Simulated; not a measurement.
**Relaxation: LiMnO$_{2}$**

The input file (plane waves):

```yaml
crystal:
  lattice:
    - [2.82551182, 0.0, 0.0]
    - [0.0, 4.58163892, 0.0]
    - [0.0, 0.0, 5.78696239]
  atoms:
    - { symbol: Li, position: [0.25, 0.25, 0.125] }
    - { symbol: Li, position: [0.75, 0.75, 0.875] }
    - { symbol: Mn, position: [0.25, 0.25, 0.643], spin: 4.5 }
    - { symbol: Mn, position: [0.75, 0.75, 0.357], spin: -4.5 }
    - { symbol: O, position: [0.25, 0.75, 0.136] }
    - { symbol: O, position: [0.75, 0.25, 0.864] }
    - { symbol: O, position: [0.25, 0.75, 0.6] }
    - { symbol: O, position: [0.75, 0.25, 0.4] }
kpoints:
  mp_grid: { grid: [7, 4, 3], shift: [0, 0, 0] }
magnetization:
  spin_polarized: true
scf:
  occupations: { method: fermi_dirac }
  lower_state_search: "off"
hamiltonian:
  pseudopotentials: { kind: paw }
  xc: r2scan
basis:
  ecutwfc: 500
  fft_grid_basis: typed
relax:
  max_steps: 60
  cell: { p_target: 0.0 }
  f_tol: 0.03
output:
  forces: true
  stress: true
  eigenvalues: true
  bader: true
  populations: true
  elf: true
  write_potential: true
  volumetric_format: npy
  dos:
    e_range: [-12, 8]
    de: 0.05
    projected: { site_lists: { Li: [Li], Mn: [Mn], O: [O] } }
  write_density: true
checkpoint:
  read: saved_state
```

Launch command:

```bash
dft run input.yaml --threads 2 --pin off --max-ram 4096MiB --backend cpu --events-out ev --progress --plain --runs-dir out
```

Origin of the cell: a database entry, scaled a little.

The smearing width isn't typed, so it takes its default of 0.1 eV.

The saved state is a converged single point of the same cell, with its larger moments on Mn3 up, Mn4 down.

Steps («new basis» is an SCF on plane waves selected anew at the same cell):

| step | ΔF (meV/atom) | max force component (eV/Å) | P (GPa) | volume (Å³) | SCF iterations | step was |
| --- | --- | --- | --- | --- | --- | --- |
| 1 | 0.0 | 0.701 | -4.73 | 74.91 | 9 | accepted |
| 2 | -7.0 | 0.408 | -2.05 | 74.11 | 8 | accepted |
| 3 | -9.6 | 0.082 | 0.32 | 73.60 | 8 | accepted |
| 4 | -10.0 | 0.057 | 0.25 | 73.84 | 6 | accepted |
| 5 | -10.2 | 0.011 | 0.08 | 73.97 | 7 | accepted |
| 6 | -10.2 | 0.002 | -0.02 | 74.03 | 6 | accepted |
| 7 | -10.1 | 0.002 | -0.02 | 74.03 | 7 | new basis |

Step 1, with forces in eV/Å:

```xyz
8
Lattice="2.826 0.000 0.000 0.000 4.582 0.000 0.000 0.000 5.787" Properties=species:S:1:pos:R:3:forces:R:3 pbc="T T T" step=1
Li    0.706    1.145    0.723    0.000    0.000   -0.039
Li    2.119    3.436    5.064    0.000    0.000    0.039
Mn    0.706    1.145    3.721    0.000    0.000   -0.701
Mn    2.119    3.436    2.066    0.000    0.000    0.701
O     0.706    3.436    0.787    0.000    0.000    0.266
O     2.119    1.145    5.000    0.000    0.000   -0.266
O     0.706    3.436    3.472    0.000    0.000   -0.697
O     2.119    1.145    2.315    0.000    0.000    0.697
```

Step 2, with forces in eV/Å:

```xyz
8
Lattice="2.824 0.000 0.000 0.000 4.577 0.000 0.000 0.000 5.733" Properties=species:S:1:pos:R:3:forces:R:3 pbc="T T T" step=2
Li    0.706    1.144    0.690    0.000    0.000   -0.026
Li    2.118    3.433    5.043    0.000    0.000    0.026
Mn    0.706    1.144    3.647    0.000    0.000   -0.351
Mn    2.118    3.433    2.087    0.000    0.000    0.351
O     0.706    3.433    0.815    0.000    0.000   -0.020
O     2.118    1.144    4.918    0.000    0.000    0.020
O     0.706    3.433    3.458    0.000    0.000   -0.408
O     2.118    1.144    2.275    0.000    0.000    0.408
```

Step 3, with forces in eV/Å:

```xyz
8
Lattice="2.804 0.000 0.000 0.000 4.594 0.000 0.000 0.000 5.713" Properties=species:S:1:pos:R:3:forces:R:3 pbc="T T T" step=3
Li    0.701    1.149    0.690    0.000    0.000   -0.068
Li    2.103    3.446    5.023    0.000    0.000    0.068
Mn    0.701    1.149    3.624    0.000    0.000   -0.010
Mn    2.103    3.446    2.089    0.000    0.000    0.010
O     0.701    3.446    0.813    0.000    0.000   -0.082
O     2.103    1.149    4.900    0.000    0.000    0.082
O     0.701    3.446    3.434    0.000    0.000   -0.043
O     2.103    1.149    2.279    0.000    0.000    0.043
```

Step 4, with forces in eV/Å:

```xyz
8
Lattice="2.801 0.000 0.000 0.000 4.623 0.000 0.000 0.000 5.702" Properties=species:S:1:pos:R:3:forces:R:3 pbc="T T T" step=4
Li    0.700    1.156    0.686    0.000    0.000   -0.047
Li    2.101    3.467    5.016    0.000    0.000    0.047
Mn    0.700    1.156    3.618    0.000    0.000    0.026
Mn    2.101    3.467    2.084    0.000    0.000   -0.026
O     0.700    3.467    0.806    0.000    0.000   -0.057
O     2.101    1.156    4.896    0.000    0.000    0.057
O     0.700    3.467    3.423    0.000    0.000    0.018
O     2.101    1.156    2.279    0.000    0.000   -0.018
```

Step 7, with forces in eV/Å:

```xyz
8
Lattice="2.798 0.000 0.000 0.000 4.646 0.000 0.000 0.000 5.695" Properties=species:S:1:pos:R:3:forces:R:3 pbc="T T T" step=7
Li    0.700    1.161    0.677    0.000    0.000    0.000
Li    2.099    3.484    5.018    0.000    0.000    0.000
Mn    0.700    1.161    3.615    0.000    0.000   -0.002
Mn    2.099    3.484    2.080    0.000    0.000    0.002
O     0.700    3.484    0.799    0.000    0.000   -0.002
O     2.099    1.161    4.896    0.000    0.000    0.002
O     0.700    3.484    3.418    0.000    0.000    0.000
O     2.099    1.161    2.276    0.000    0.000    0.000
```

- Free energy lowered by: 10.1 meV/atom
- Volume change: -1.18 %
- Final pressure: -0.02 GPa
- Relaxation steps listed: 7
- Site moments at the end (small spheres, which read low): Mn3 +3.2, Mn4 -3.2 μB
- Total moment: 0.00 μB

Caveats: the relaxation held the start's symmetry, so the end may be a saddle point.

Time: 2.1 min on 2 threads of Intel(R) Xeon(R) Platinum 8488C (Sapphire Rapids), with other jobs on the host, peak memory 0.66 GiB, from a saved density.
